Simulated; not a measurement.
# Ta2C: pressure against volume

Aim: scale the cell of Ta2C up and down at fixed shape and fractional positions, and get the equilibrium volume and bulk modulus with LAPW, PAW and all-electron datasets made for the crystal.

Method: DFT LDA, scalar-relativistic.

**1. Starting point**

It takes space group P-3m1 (No. 164, trigonal). The conventional cell has a = 3.106 Å, b = 3.106 Å, c = 4.946 Å, α = 90.00°, β = 90.00°, γ = 120.00°. Around Ta (site symmetry 3m) lie 3 C at 2.18 Å. Around C (site symmetry -3m) lie 6 Ta at 2.18 Å.

Structure file:

```cif
data_structure
_symmetry_space_group_name_H-M 'P 1'
_symmetry_Int_Tables_number 1
_cell_length_a 3.1059
_cell_length_b 3.1059
_cell_length_c 4.9464
_cell_angle_alpha 90.000
_cell_angle_beta 90.000
_cell_angle_gamma 120.000
_cell_volume 41.32
loop_
_atom_site_label
_atom_site_type_symbol
_atom_site_fract_x
_atom_site_fract_y
_atom_site_fract_z
_atom_site_occupancy
Ta1 Ta 0.33333 0.66667 0.25201 1
Ta2 Ta 0.66667 0.33333 0.74799 1
C1 C 0.00000 0.00000 0.00000 1
```

Atoms are numbered in the order of the input: Ta1, Ta2, C3.

**2. Volume × 0.94, LAPW**

File input.yaml:

```yaml
crystal:
  lattice:
    - [3.0424972154, 0.0, 0.0]
    - [-1.5212486077, 2.6348798795, 0.0]
    - [0.0, 0.0, 4.8454247282]
  atoms:
    - { symbol: Ta, position: [0.3333333333, 0.6666666667, 0.25201] }
    - { symbol: Ta, position: [0.6666666667, 0.3333333333, 0.74799] }
    - { symbol: C, position: [0.0, 0.0, 0.0] }
kpoints:
  mp_grid: { grid: [15, 15, 8] }
  band_path:
    path:
      - [0.0, 0.0, 0.0]
      - [0.5, 0.0, 0.0]
      - [0.3333333333, 0.3333333333, 0.0]
      - [0.0, 0.0, 0.0]
      - [0.0, 0.0, 0.5]
      - [0.5, 0.0, 0.5]
      - [0.3333333333, 0.3333333333, 0.5]
      - [0.0, 0.0, 0.5]
      - [0.5, 0.0, 0.5]
    npoints: 5
scf:
  occupations: { method: fermi_dirac, width: 0.03 }
hamiltonian:
  xc: lda
  pseudopotentials: { kind: all_electron, lapw: { basis_error: 0.001 } }
output:
  forces: true
  stress: true
  eigenvalues: true
```

Started as:

```console
> dft run input.yaml --threads 1 --pin off --max-ram 4096MiB --backend cpu --events-out ev --progress --plain --runs-dir out
```

Standard output, shortened:

```text
LAPW: plane waves up to 9.721 Å⁻¹, error target 1.0e-3 eV per atom; small_component_spin mean_spin; C in spheres of 0.872 Å, 6 of its electrons in bands, Dirac shells []; Ta in spheres of 1.267 Å, 43 of its electrons in bands, Dirac shells []
[...]
Pseudopotentials: kind: all_electron
Pseudopotential: Ta, LAPW, valence charge 43, Koelling and Harmon's equation, gaussian nucleus
Pseudopotential: C, LAPW, valence charge 6, Koelling and Harmon's equation, gaussian nucleus
Functional definition: SPW92
[...]
Crystal: 3 atoms, lattice volume = 38.844 Å³
Basis set: ecut = 360.0449791336446 eV, 603 PW (Γ), exchange–correlation at level 2
[...]
NSCF: frozen V_eff on 41 k-points
SCF converged after 11 iterations
Free energy (F): -849670.142671 eV
[...]
E sigma→0 (E₀):  -849670.141642 eV
Entropy (-TS):   -0.002059 eV (-0.686 meV/atom)
Fermi energy:    25.172246 eV
[...]
--- Forces (eV/Å), atoms counted from 1 ---
  atom   1  Ta    -0.00000000    -0.00000000     0.50073125
  atom   2  Ta     0.00000000     0.00000000    -0.50073125
  atom   3  C      0.00000000     0.00000000     0.00000000
[...]
--- Stress (GPa, compression-positive) ---
       10.389388       0.000000       0.000000
        0.000000      10.389388      -0.000000
        0.000000      -0.000000      10.106402
  P = ⅓ Tr σ = 10.2951 GPa (102.951 kbar)
--- Band table (eV; the first three rows and the last of 192) ---
[...]
```

It took 2.9 min on 1 thread of Arm Neoverse V2, shared host; peak memory 1.2 GiB.

Read from it: pressure 10.30 GPa; no gap; largest force 0.501 eV/Å.

**3. Volume × 0.94, PAW**

File input.yaml:

```yaml
crystal:
  lattice:
    - [3.0424972154, 0.0, 0.0]
    - [-1.5212486077, 2.6348798795, 0.0]
    - [0.0, 0.0, 4.8454247282]
  atoms:
    - { symbol: Ta, position: [0.3333333333, 0.6666666667, 0.25201] }
    - { symbol: Ta, position: [0.6666666667, 0.3333333333, 0.74799] }
    - { symbol: C, position: [0.0, 0.0, 0.0] }
kpoints:
  mp_grid: { grid: [15, 15, 8] }
scf:
  occupations: { method: fermi_dirac, width: 0.03 }
hamiltonian:
  xc: lda
  pseudopotentials: { kind: paw }
output:
  forces: true
  stress: true
  eigenvalues: true
  efg: { contact_densities: true }
```

Started as:

```console
> dft run input.yaml --threads 1 --pin off --max-ram 4096MiB --backend cpu --events-out ev --progress --plain --runs-dir out
```

Standard output:

```text
Ta: output.efg is read without spin–orbit coupling, which moves field gradients at and beside such atoms by some per cent and up to a factor of two; PAW files take it under magnetization.noncollinear and magnetization.spin_orbit
Engine: dft
Pseudopotentials: kind: paw
Pseudopotential: Ta, paw, valence charge 13, recommended cutoff 420 eV (normal)
Pseudopotential: C, paw, valence charge 4, recommended cutoff 420 eV (normal)
Functional definition: SPW92
  exchange = slater_x
  correlation = pw_c
Crystal: 3 atoms, lattice volume = 38.844 Å³
Basis set: ecut = 420 eV, 749 PW (Γ)
Bands: 19, of which v1, the nominal top of the filled ones, is band 15 counted from 1 (14 counted from 0)
Symmetry: 12 space group operations
Space group: P-3m1 (ITA 164), of the structure as read, at distance tolerance 3.4e-5 Å
k-points: 192 of 1800
Non-local potential: Ta, projectors of the file, l = 0: 3, l = 1: 2, l = 2: 2, l = 3: 1
Non-local potential: C, projectors of the file, l = 0: 2, l = 1: 2, l = 2: 1
PAW form: soft (Blöchl's): semilocal exchange-correlation on the pseudo side does not see the compensation charge
PAW frozen core: Ta, regenerated for the run's functional, and the local potential with it (the file was generated under x = pbe(κ = 0.804, μ = 0.2195149727645171), c = pbe(β = 0.06672455060314922))
PAW frozen core: C, regenerated for the run's functional, and the local potential with it (the file was generated under x = pbe(κ = 0.804, μ = 0.2195149727645171), c = pbe(β = 0.06672455060314922))
PAW one-centre angular grid: Ta, 590 points (default); XC on 64 Gauss nodes
PAW one-centre angular grid: C, 110 points (default); XC on 64 Gauss nodes
Initial density: superposition of atomic densities (neutral atoms: chi_scale 0, normalization atom), corrected by the library's trained network
Initial wavefunctions: pseudopotential atomic-orbital guess
Functional: x = slater, c = lda
SCF iter   1: F=—  HF=-19610.122236 eV  |F-HF|=—  |Δ(HF+E_count)|=         —  Δρ=7.58e-3  dr2=1.50e-2  ethr=1.77e-3  ⟨swp⟩=6.0  Hψ=17355  notcnv=0
preconditioner: auto → Kerker (q_TF=auto, 2.613 Å⁻¹)  [metal: Δε(μ)=0.016 eV  Ē_g=7.437 eV  σ=0.030 eV  W_gap=0.14  n_scr=10 (ndim 8)  ℏωp=22.3 eV  f_vac=0.000  D(μ)=0.66/eV (n_scr^D=2)]
SCF iter   2: F=—  HF=-19610.118700 eV  |F-HF|=—  |Δ(HF+E_count)|=   3.54e-3  Δρ=4.15e-3  dr2=4.61e-3  ethr=5.00e-5  ⟨swp⟩=1.5  Hψ=5321  notcnv=0
SCF iter   3: F=—  HF=-19610.117393 eV  |F-HF|=—  |Δ(HF+E_count)|=   1.31e-3  Δρ=9.22e-4  dr2=3.33e-4  ethr=1.54e-5  ⟨swp⟩=2.0  Hψ=4138  notcnv=0
SCF iter   4: F=—  HF=-19610.117288 eV  |F-HF|=—  |Δ(HF+E_count)|=   1.05e-4  Δρ=2.07e-4  dr2=1.32e-5  ethr=1.11e-6  ⟨swp⟩=2.1  Hψ=4230  notcnv=0
SCF iter   5: F=—  HF=-19610.117285 eV  |F-HF|=—  |Δ(HF+E_count)|=   3.60e-6  Δρ=3.39e-5  dr2=6.19e-7  ethr=4.41e-8  ⟨swp⟩=2.0  Hψ=4530  notcnv=0
SCF iter   6: F=-19610.117285 eV  HF=-19610.117285 eV  |F-HF|=2.17e-8  |Δ(HF+E_count)|=   1.32e-7  Δρ=7.28e-6  dr2=3.17e-8  ethr=3.33e-10  ⟨swp⟩=5.7  Hψ=14634  notcnv=0
SCF 1 converged in 6 iterations: F = -19610.117285 eV  dr2 = 3.17e-8
SCF converged after 6 iterations
Free energy (F): -19610.117285 eV
Harris-Foulkes:  -19610.117285 eV  (|F-HF|=2.17e-8)
Internal energy: -19610.115240 eV  (E = F + TS)
E sigma→0 (E₀):  -19610.116262 eV
Entropy (-TS):   -0.002045 eV (-0.682 meV/atom)
Fermi energy:    19.404743 eV
--- Per-component energies (eV) ---
  E_band       = -161.290539
  E_kinetic    = 829.674688
  E_local      = -1130.315692  (includes V_loc(G=0)·N_el)
  E_nonlocal   = 69.045975
  E_hartree    = 393.885841
  E_xc         = -485.272586
  E_vxc        = -472.405060  (∫ρ·V_xc dr)
  E_paw        = -16390.489688  (= ΣΔE_a)
  E_vpaw       = -245.060871  (= ΣTr[D̂ρ^β])
  E_aug_tail   = 0.000313  (compensation charges beyond the density's cutoff)
  E_ewald      = -2897.224729
  E_core_change = 0.580638  (= ΣΔE_core)
  E_smearing   = -0.002045  (= −TS)
  E_closure    = 0.000000  (closes the sum)
  Σ components = -19610.117285   (vs F -19610.117285, Δ=0.00e0)
--- Forces (eV/Å), atoms counted from 1 ---
  atom   1  Ta     0.00000000    -0.00000000     0.51286285
  atom   2  Ta     0.00000000     0.00000000    -0.51286285
  atom   3  C      0.00000000     0.00000000     0.00000000
  max |Σ_I F_I| component: 4.21e-30 eV/Å
--- Stress (GPa, compression-positive) ---
       10.656550       0.000000       0.000000
       -0.000000      10.656550      -0.000000
        0.000000      -0.000000      10.443604
  P = ⅓ Tr σ = 10.5856 GPa (105.856 kbar)
--- PAW observables at the nuclei: V_zz in 10²¹ V/m², potentials from the cell's mean, atoms counted from 1 ---
  atom   1  Ta V_zz =    -8.611559   η = 0.0000   by run symmetry: allowed
            electrostatic potential = -14502.274342 V   contact ρ = 8123715.412202 e/Å³
  atom   2  Ta V_zz =    -8.611559   η = 0.0000   by run symmetry: allowed
            electrostatic potential = -14502.274342 V   contact ρ = 8123715.412202 e/Å³
  atom   3  C  V_zz =    -0.025849   η = 0.0000   by run symmetry: allowed
            electrostatic potential = -431.872816 V   contact ρ = 852.629739 e/Å³
--- Band table (eV; the first three rows and the last of 192) ---
  k-point 0: bands = ["-48.1485", "-48.0578", "-15.3060", "-14.4424", "-14.4424", "-14.3077", "-14.3077", "-14.2174", "6.3369", "12.3009", "15.6147", "15.6147", "16.6557", "19.3620", "19.9288", "19.9288", "20.6083", "20.6083", "21.9336"]
  k-point 1: bands = ["-48.1451", "-48.0613", "-15.2680", "-14.4373", "-14.4373", "-14.3128", "-14.3128", "-14.2619", "6.4135", "12.2039", "15.5717", "15.5717", "16.7137", "19.1757", "19.7635", "19.7635", "20.7854", "20.7854", "22.1999"]
  k-point 2: bands = ["-48.1353", "-48.0712", "-15.1587", "-14.4229", "-14.4229", "-14.3866", "-14.3273", "-14.3273", "6.6094", "11.9549", "15.4755", "15.4755", "16.9014", "18.7509", "19.4345", "19.4345", "21.3292", "21.3292", "22.7174"]
  k-point 191: bands = ["-48.0479", "-48.0479", "-15.0826", "-15.0826", "-14.9405", "-14.8853", "-14.4047", "-14.4047", "8.4134", "13.4730", "13.4730", "15.1841", "17.7839", "18.3524", "18.3524", "20.7220", "21.9410", "21.9410", "24.9397"]
```

Wall time 7.5 s (1 thread of Arm Neoverse V2, shared host); peak memory 0.43 GiB.

Result: pressure 10.59 GPa; no gap; largest force 0.513 eV/Å; Vzz Ta1 -8.61 (η = 0.00), C3 -0.03 (η = 0.00) (10²¹ V/m²).

**4. Volume × 0.94, crystal datasets**

input.yaml: that of step 3 with these lines changed.

```diff
@@ -15,3 +15,3 @@
   xc: lda
-  pseudopotentials: { kind: paw }
+  pseudopotentials: { kind: all_electron, datasets: crystal }
 output:
```

Started as:

```console
> dft run input.yaml --threads 1 --pin off --max-ram 4096MiB --backend cpu --events-out ev --progress --plain --runs-dir out
```

Standard output:

```text
hamiltonian.pseudopotentials.datasets: crystal makes datasets for this crystal and solves the spheres of its atoms anew in each pass: cutoff 480.0 eV, the density's 1920.0 eV; for an error of 0.50 meV an atom under PBE, 1.5 meV for the cell; an energy difference from a run of another recipe may be off by several times the error for the cell, under r2SCAN by more, where some 0.1 meV an atom stays at smaller errors; C in spheres of 0.831 Å, 4 of its electrons in bands; Ta in spheres of 1.302 Å, 27 of its electrons in bands
band count auto-derived: 39 (N_el = 58.0; filled up to band 29; 35 by the electrons, moments and atoms)
Ta: output.efg is read without spin–orbit coupling, which moves field gradients at and beside such atoms by some per cent and up to a factor of two; PAW files take it under magnetization.noncollinear and magnetization.spin_orbit
Engine: dft
Pseudopotentials: kind: all_electron
Pseudopotential: Ta, paw, valence charge 27, recommended cutoff 480 eV (normal), Koelling and Harmon's equation, gaussian nucleus
Pseudopotential: C, paw, valence charge 4, recommended cutoff 480 eV (normal), Koelling and Harmon's equation, gaussian nucleus
Functional definition: SPW92
  exchange = slater_x
  correlation = pw_c
Crystal: 3 atoms, lattice volume = 38.844 Å³
Basis set: ecut = 480 eV, 941 PW (Γ)
Bands: 39, of which v1, the nominal top of the filled ones, is band 29 counted from 1 (28 counted from 0)
Symmetry: 12 space group operations
Space group: P-3m1 (ITA 164), of the structure as read, at distance tolerance 3.4e-5 Å
k-points: 192 of 1800
Non-local potential: Ta, projectors of the file, l = 0: 2, l = 1: 2, l = 2: 1, l = 3: 2
Non-local potential: C, projectors of the file, l = 0: 1, l = 1: 1
PAW form: soft (Blöchl's): semilocal exchange-correlation on the pseudo side does not see the compensation charge
PAW one-centre angular grid: Ta, 590 points (default); XC on its mesh's 1805 points in the sphere
PAW one-centre angular grid: C, 110 points (default); XC on its mesh's 1907 points in the sphere
Initial density: superposition of atomic densities (neutral atoms: chi_scale 0, normalization atom)
Initial wavefunctions: pseudopotential atomic-orbital guess
Functional: x = slater, c = lda
iter 1 solved again at ethr=2.62e-2 eV; its pass at ethr=1.00e-1 eV (dr2=1.52e1 eV) is discarded
SCF iter   1: F=—  HF=-849674.075110 eV  |F-HF|=—  |Δ(HF+E_count)|=         —  Δρ=1.60e-1  dr2=1.47e1  ethr=2.62e-2  ⟨swp⟩=2.0  Hψ=35885  notcnv=0
preconditioner: auto → Kerker (q_TF=auto, 2.917 Å⁻¹)  [metal: Δε(μ)=0.010 eV  Ē_g=24.061 eV  σ=0.030 eV  W_gap=0.08  n_scr=22 (ndim 8)  ℏωp=43.8 eV  f_vac=0.000  D(μ)=0.65/eV (n_scr^D=2)]
SCF iter   2: F=—  HF=-849671.039854 eV  |F-HF|=—  |Δ(HF+E_count)|=    3.04e0  Δρ=7.16e-2  dr2=2.97e0  ethr=2.54e-2  ⟨swp⟩=3.0  Hψ=15776  notcnv=0  defer=1
iter 3 solved again at ethr=2.84e-4 eV; its pass at ethr=5.12e-3 eV (dr2=1.65e-1 eV) is discarded
SCF iter   3: F=—  HF=-849670.132841 eV  |F-HF|=—  |Δ(HF+E_count)|=   9.07e-1  Δρ=2.39e-2  dr2=1.65e-1  ethr=2.84e-4  ⟨swp⟩=2.0  Hψ=33341  notcnv=0
SCF iter   4: F=—  HF=-849670.137616 eV  |F-HF|=—  |Δ(HF+E_count)|=   4.78e-3  Δρ=9.60e-3  dr2=1.77e-2  ethr=2.84e-4  ⟨swp⟩=3.2  Hψ=19047  notcnv=0  defer=2
SCF iter   5: F=—  HF=-849670.141950 eV  |F-HF|=—  |Δ(HF+E_count)|=   4.33e-3  Δρ=2.74e-3  dr2=1.89e-3  ethr=3.06e-5  ⟨swp⟩=3.0  Hψ=15966  notcnv=0
SCF iter   6: F=—  HF=-849670.143463 eV  |F-HF|=—  |Δ(HF+E_count)|=   1.51e-3  Δρ=7.72e-4  dr2=1.59e-4  ethr=3.26e-6  ⟨swp⟩=3.0  Hψ=17506  notcnv=0
SCF iter   7: F=—  HF=-849670.143451 eV  |F-HF|=—  |Δ(HF+E_count)|=   1.23e-5  Δρ=2.43e-4  dr2=3.08e-5  ethr=2.74e-7  ⟨swp⟩=2.0  Hψ=15556  notcnv=0
SCF iter   8: F=—  HF=-849670.143454 eV  |F-HF|=—  |Δ(HF+E_count)|=   2.72e-6  Δρ=6.17e-5  dr2=3.97e-6  ethr=5.30e-8  ⟨swp⟩=3.0  Hψ=13520  notcnv=0
SCF iter   9: F=—  HF=-849670.143453 eV  |F-HF|=—  |Δ(HF+E_count)|=   8.86e-7  Δρ=1.44e-5  dr2=2.73e-7  ethr=6.84e-9  ⟨swp⟩=3.0  Hψ=13801  notcnv=0
SCF iter  10: F=-849670.143453 eV  HF=-849670.143453 eV  |F-HF|=1.20e-8  |Δ(HF+E_count)|=   7.74e-8  Δρ=4.97e-6  dr2=1.60e-8  ethr=4.72e-10  ⟨swp⟩=3.0  Hψ=14067  notcnv=0
SCF 1 converged in 10 iterations: F = -849670.143453 eV  dr2 = 1.60e-8
  Residual-converged pass: ⟨swp⟩=2.8  Hψ=13285  notcnv=0  max |occ|·‖R‖ = 6.4e-6 eV (tolerance 6.5e-6 eV)  dr2=1.60e-8  dr2_onsite=1.73e-8  max |Δocc| = 9.7e-10
SCF converged after 10 iterations
Free energy (F): -849670.143453 eV
Harris-Foulkes:  -849670.143453 eV  (|F-HF|=1.20e-8)
Internal energy: -849670.141394 eV  (E = F + TS)
E sigma→0 (E₀):  -849670.142423 eV
Entropy (-TS):   -0.002059 eV (-0.686 meV/atom)
Past the cutoff: the bands carry plane waves up to 1.75 times it, of which those up to 1.5 times it add -0.000492 eV an atom, each by itself; the spheres take 0.000475 eV an atom off the energy for waves past 1.75 times it
By the cutoff:   a pressure is off by up to 0.011 GPa (1.2 times the spheres' own share and the shells' term, over an atom's volume, and 0.004 GPa: a bound that held against runs at twice the plane waves)
Past the cutoffs: a stress includes 0.0095 GPa for waves and charges beyond them, in addition to the slope of what the spheres take
In the spheres:  the bands' charges fall short by 5.1e-8 e at most (sound up to 1e-3)
Fermi energy:    25.172212 eV
--- Per-component energies (eV) ---
  The terms above E_closure are by the made datasets' own strengths, without shells solved beside the bands.
--- Forces (eV/Å), atoms counted from 1 ---
  atom   1  Ta    -0.00000000    -0.00000000     0.50124684
  atom   2  Ta     0.00000000     0.00000000    -0.50124684
  atom   3  C      0.00000000    -0.00000000     0.00000000
  max |Σ_I F_I| component: 3.70e-17 eV/Å
--- Stress (GPa, compression-positive) ---
       10.386764       0.000000      -0.000000
        0.000000      10.386764      -0.000000
        0.000000      -0.000000      10.104046
  P = ⅓ Tr σ = 10.2925 GPa (102.925 kbar)
--- PAW observables at the nuclei: V_zz in 10²¹ V/m², potentials from the cell's mean, atoms counted from 1 ---
  atom   1  Ta V_zz =    -8.450190   η = 0.0000   by run symmetry: allowed
            electrostatic potential = -14496.090408 V   contact ρ = 8119583.936006 e/Å³
  atom   2  Ta V_zz =    -8.450190   η = 0.0000   by run symmetry: allowed
            electrostatic potential = -14496.090408 V   contact ρ = 8119583.936006 e/Å³
  atom   3  C  V_zz =    -0.028791   η = 0.0000   by run symmetry: allowed
            electrostatic potential = -429.767661 V   contact ρ = 852.776517 e/Å³
--- Band table (eV; the first three rows and the last of 192) ---
  k-point 0: bands = ["-42.4084", "-42.3181", "-9.5623", "-8.6991", "-8.6991", "-8.5636", "-8.5636", "-8.4756", "5.7970", "5.8049", "5.8214", "5.8231", "5.8231", "5.8405", "5.8405", "5.8483", "5.8483", "5.8556", "5.8661", "5.8689", "5.8743", "5.8743", "12.1202", "18.0771", "21.3945", "21.3945", "22.4337", "25.1271", "25.6935", "25.6935", "26.3703", "26.3703", "27.6978", "27.6978", "28.2218"]
  k-point 1: bands = ["-42.4050", "-42.3215", "-9.5244", "-8.6941", "-8.6941", "-8.5687", "-8.5687", "-8.5200", "5.7963", "5.8041", "5.8212", "5.8212", "5.8236", "5.8381", "5.8381", "5.8517", "5.8517", "5.8547", "5.8662", "5.8688", "5.8754", "5.8754", "12.1972", "17.9804", "21.3512", "21.3512", "22.4912", "24.9417", "25.5286", "25.5286", "26.5470", "26.5470", "27.9637", "27.9637", "28.4793"]
  k-point 2: bands = ["-42.3953", "-42.3314", "-9.4153", "-8.6796", "-8.6796", "-8.6445", "-8.5834", "-8.5834", "5.7952", "5.8022", "5.8181", "5.8181", "5.8288", "5.8326", "5.8326", "5.8522", "5.8591", "5.8591", "5.8665", "5.8685", "5.8771", "5.8771", "12.3940", "17.7317", "21.2541", "21.2541", "22.6774", "24.5188", "25.2000", "25.2000", "27.0904", "27.0904", "28.4802", "28.4802", "29.0377"]
  k-point 191: bands = ["-42.3082", "-42.3082", "-9.3382", "-9.3382", "-9.1953", "-9.1405", "-8.6628", "-8.6628", "5.8171", "5.8171", "5.8290", "5.8408", "5.8426", "5.8438", "5.8438", "5.8462", "5.8462", "5.8469", "5.8474", "5.8474", "5.8658", "5.8658", "14.2105", "19.2490", "19.2490", "20.9599", "23.5554", "24.1249", "24.1249", "26.4894", "27.7068", "27.7068", "30.7008", "30.7008", "33.2277"]
```

Wall time 92 s (1 thread of Arm Neoverse V2, shared host); peak memory 1.6 GiB.

Read from it: pressure 10.29 GPa; no gap; largest force 0.501 eV/Å; Vzz Ta1 -8.45 (η = 0.00), C3 -0.03 (η = 0.00) (10²¹ V/m²).

**5. Volume × 0.98, LAPW**

File input.yaml:

```yaml
crystal:
  lattice:
    - [3.0850551359, 0.0, 0.0]
    - [-1.542527568, 2.6717361198, 0.0]
    - [0.0, 0.0, 4.9132016843]
  atoms:
    - { symbol: Ta, position: [0.3333333333, 0.6666666667, 0.25201] }
    - { symbol: Ta, position: [0.6666666667, 0.3333333333, 0.74799] }
    - { symbol: C, position: [0.0, 0.0, 0.0] }
kpoints:
  mp_grid: { grid: [15, 15, 8] }
  band_path:
    path:
      - [0.0, 0.0, 0.0]
      - [0.5, 0.0, 0.0]
      - [0.3333333333, 0.3333333333, 0.0]
      - [0.0, 0.0, 0.0]
      - [0.0, 0.0, 0.5]
      - [0.5, 0.0, 0.5]
      - [0.3333333333, 0.3333333333, 0.5]
      - [0.0, 0.0, 0.5]
      - [0.5, 0.0, 0.5]
    npoints: 5
scf:
  occupations: { method: fermi_dirac, width: 0.03 }
hamiltonian:
  xc: lda
  pseudopotentials: { kind: all_electron, lapw: { basis_error: 0.001 } }
output:
  forces: true
  stress: true
  eigenvalues: true
```

Started as:

```console
> dft run input.yaml --threads 1 --pin off --max-ram 4096MiB --backend cpu --events-out ev --progress --plain --runs-dir out
```

Standard output, shortened:

```text
LAPW: plane waves up to 9.571 Å⁻¹, error target 1.0e-3 eV per atom; small_component_spin mean_spin; C in spheres of 0.887 Å, 6 of its electrons in bands, Dirac shells []; Ta in spheres of 1.282 Å, 43 of its electrons in bands, Dirac shells []
[...]
Pseudopotentials: kind: all_electron
Pseudopotential: Ta, LAPW, valence charge 43, Koelling and Harmon's equation, gaussian nucleus
[...]
--- Forces (eV/Å), atoms counted from 1 ---
  atom   1  Ta    -0.00000000    -0.00000000     0.09230493
  atom   2  Ta     0.00000000     0.00000000    -0.09230493
  atom   3  C      0.00000000     0.00000000     0.00000000
[...]
--- Stress (GPa, compression-positive) ---
       -2.578970       0.000000       0.000000
        0.000000      -2.578970      -0.000000
        0.000000      -0.000000      -3.254421
  P = ⅓ Tr σ = -2.8041 GPa (-28.041 kbar)
--- Band table (eV; the first three rows and the last of 192) ---
[...]
```

Run time: 2.9 min. Hardware: 1 thread of Arm Neoverse V2, shared host; peak memory 1.1 GiB.

Read from it: pressure -2.80 GPa; no gap; largest force 0.092 eV/Å.

(Part 1 of 4 ends here.)
